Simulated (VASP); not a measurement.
**Ca3SnO: relaxation of cell and atoms with PBE**

The system is Ca3SnO.

```xyz
5
Lattice="4.8340 0.0000 0.0000 0.0000 4.8340 0.0000 0.0000 0.0000 4.8340" Properties=species:S:1:pos:R:3 pbc="T T T"
Ca    0.0000    2.4170    2.4170
Ca    2.4170    0.0000    2.4170
Ca    2.4170    2.4170    0.0000
Sn    0.0000    0.0000    0.0000
O     2.4170    2.4170    2.4170
```

```json
{"Program": "VASP 6.6.1", "Task": "relaxation of cell and atoms", "Functional": "PBE", "Potentials or basis": "VASP PAW PBE potentials, release 64 (Ca_sv, Sn_d, O)", "Cutoff": "600 eV", "k mesh": "8 × 8 × 8", "Occupations": "gaussian, width 0.03 eV", "Spin": "no spin polarisation", "Further INCAR settings": "ALGO = Normal; EDIFF = 1e-06; IBRION = 2; EDIFFG = -0.01; NSW = 90; ISIF = 3"}
```

| Quantity | Value |
| --- | --- |
| Relaxed volume | 22.83 Å³/atom |
| Relaxed cell | a = 4.851 Å, b = 4.851 Å, c = 4.851 Å, α = 90.00°, β = 90.00°, γ = 90.00° |
| Space group after relaxing (to 0.05 Å) | Pm-3m (No. 221) |
| Energy gained by relaxing | 0.3 meV/atom |
| Ionic steps | 2 |
| Pressure after relaxing | -0.1 GPa |
| Band gap on the k mesh | none (metal or under the smearing width) |

Step by step:
```
step  energy change (eV)  largest force (eV/Å)  pressure (GPa)  volume (Å³)
   1              0.0000                0.0000            0.51       112.96
   2             -0.0016                0.0000           -0.07       114.13
```

Final structure:
```yaml
crystal:
  lattice:
    - [4.85068, 0.00000, 0.00000]
    - [0.00000, 4.85068, 0.00000]
    - [0.00000, 0.00000, 4.85068]
  atoms:
    - { symbol: Ca, position: [0.00000, 0.50000, 0.50000] }
    - { symbol: Ca, position: [0.50000, 0.00000, 0.50000] }
    - { symbol: Ca, position: [0.50000, 0.50000, 0.00000] }
    - { symbol: Sn, position: [0.00000, 0.00000, 0.00000] }
    - { symbol: O, position: [0.50000, 0.50000, 0.50000] }
```

Levels at points of the mesh, in eV from the Fermi level:
```
           k point  band 23  band 24  band 25  band 26  band 27  band 28
(0.00, 0.00, 0.00)    -0.08    -0.08     0.02     0.02     0.02     0.75
(0.50, 0.00, 0.00)    -3.24    -0.89    -0.89     0.99     1.22     2.27
(0.50, 0.50, 0.00)    -2.28    -2.28    -1.00     1.38     1.98     1.98
(0.50, 0.50, 0.50)    -1.65    -1.65    -1.65     0.94     0.94     0.94
```

It took 120 s on 1 thread of Intel(R) Xeon(R) 6975P-C (Granite Rapids) (shared host), peak memory 0.34 GiB.

PBE usually gives volumes a little too large and moduli too small. Zero-point motion and thermal expansion aren't in these numbers.
